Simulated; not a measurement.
Wanted: the native input for a run.

* Task: single point
* Functional: HSE06 form with a typed share of exact exchange
* Potentials or basis: built-in PAW
* Cutoff: 420 eV (not typed: the program's choice for these potentials)
* k mesh: 4 × 4 × 2
* Occupations: fermi-dirac, width 0.05 eV
* Spin: no spin polarisation
* Screening (1/Å): 0.2
* Share of exact exchange: 0.5

Crystal: GaP.

```
Ga P
1.0
     3.84172    0.00000    0.00000
    -1.92086    3.32703    0.00000
     0.00000    0.00000    6.33293
Ga P
2 2
Direct
  0.33333 0.66667 0.00005
  0.66667 0.33333 0.50005
  0.33333 0.66667 0.37395
  0.66667 0.33333 0.87395
```

Measurements of this composition are mostly on another form, of space group No. 216.

The input as run:

input.yaml

```yaml
crystal:
  lattice:
    - [3.8417188846, 0.0, 0.0]
    - [-1.9208594423, 3.3270261483, 0.0]
    - [0.0, 0.0, 6.33293273]
  atoms:
    - { symbol: Ga, position: [0.3333333333, 0.6666666667, 5.449e-05] }
    - { symbol: Ga, position: [0.6666666667, 0.3333333333, 0.50005449] }
    - { symbol: P, position: [0.3333333333, 0.6666666667, 0.37394551] }
    - { symbol: P, position: [0.6666666667, 0.3333333333, 0.87394551] }
hamiltonian:
  xc: { exchange: pbe, correlation: pbe, exx: { coeff: 0.5, omega: 0.2 } }
  pseudopotentials: { kind: paw }
kpoints:
  mp_grid: { grid: [4, 4, 2] }
scf:
  occupations: { method: fermi_dirac, width: 0.05 }
output:
  forces: true
  stress: true
  eigenvalues: true
```

Potentials or basis: built-in PAW.

Command:

```bash
$ dft run input.yaml --threads 2 --pin off --max-ram 5632MiB --backend cpu --events-out ev --progress --plain --runs-dir out
```

It gave:

```
Pressure               : -0.6 GPa
Largest force          : 0.014 eV/Å
Band gap on the k mesh : 3.05 eV, indirect (least direct gap 3.16 eV)
```

Caveat: the k mesh is coarse (spacing up to 0.50 Å⁻¹), so the values aren't converged, least of all with exact exchange; the PAW data sets come from PBE, with cores solved anew for the run's functional, which leaves a small shift of forces and pressure; the thresholds are loose for stress.

Run time: 33 s on 2 threads of Arm Neoverse N1 (shared host), peak memory 0.83 GiB.
